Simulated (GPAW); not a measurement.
Runs of GPAW 26.7.0 on InAs. It takes space group P6_3mc (No. 186, hexagonal). The conventional cell has a = 4.311 Å, b = 4.311 Å, c = 7.089 Å, α = 90.00°, β = 90.00°, γ = 120.00°. In (site symmetry 3m) is surrounded by 4 As at 2.64 to 2.65 Å. As (site symmetry 3m) is surrounded by 4 In at 2.64 to 2.65 Å. Measurements of this composition are mostly on another form, of space group No. 216.

```csv
task,level,potentials or basis,cell,optimizer,fmax,max steps,convergence,band path,gap on the mesh (eV),pressure (GPa),relaxed volume (Å³/atom),largest force (eV/Å)
relaxation of cell and atoms,RPBE,"the program's PAW data sets (release 1.2.1) made for this functional, pw",relaxed,LBFGS,0.02 eV/Å,40,density=1e-05 forces=0.0001,-,none,0.0,(a),0.02
relaxation of cell and atoms,PBEsol,"PAW data sets generated in the run's folder for this functional, pw",relaxed,BFGS,0.02 eV/Å,100,density=1e-05 forces=0.0001,-,none,0.0,28.08,-
band structure,RPBE,"the program's PAW data sets (release 1.2.1) made for this functional, pw",as given,-,-,-,-,"GMKGALHA,LM,KH",-,3.4,-,(b)
band structure,PBEsol,"PAW data sets generated in the run's folder for this functional, pw",as given,-,-,-,-,"GMKGALHA,LM,KH",-,-0.8,-,-
```

Alike in all rows: no spin polarisation; k mesh 7 × 7 × 4; cutoff (eV) 600; smearing fermi-dirac 0.05 eV.

Fill in the values left out.

(a) 30.45; (b) 0.01.

Caveats: this crystal is a semiconductor, whose small gap the functional closes, so the metal is an error of the method; the real-space grid changes only in steps as the cell moves (some runs); spin-orbit coupling is left out, which moves the levels of the heavy elements (some runs).

A k mesh can miss the band edges, and the runs leave out spin-orbit coupling on As, In.

A gap of «none» marks a metal or a gap under the smearing width.

Runs at the PBE level aren't shown here.

Wall time of the runs with 4 atoms in the input: PBEsol cell relaxation, 1.9 min; RPBE band structure, 2.8 min; PBEsol band structure, 2.8 min; RPBE cell relaxation, 3.5 min. They ran on one thread of Arm Neoverse V1 or Arm Neoverse V2. The times give a sense of scale, and aren't a controlled comparison. The hosts were shared with other jobs.
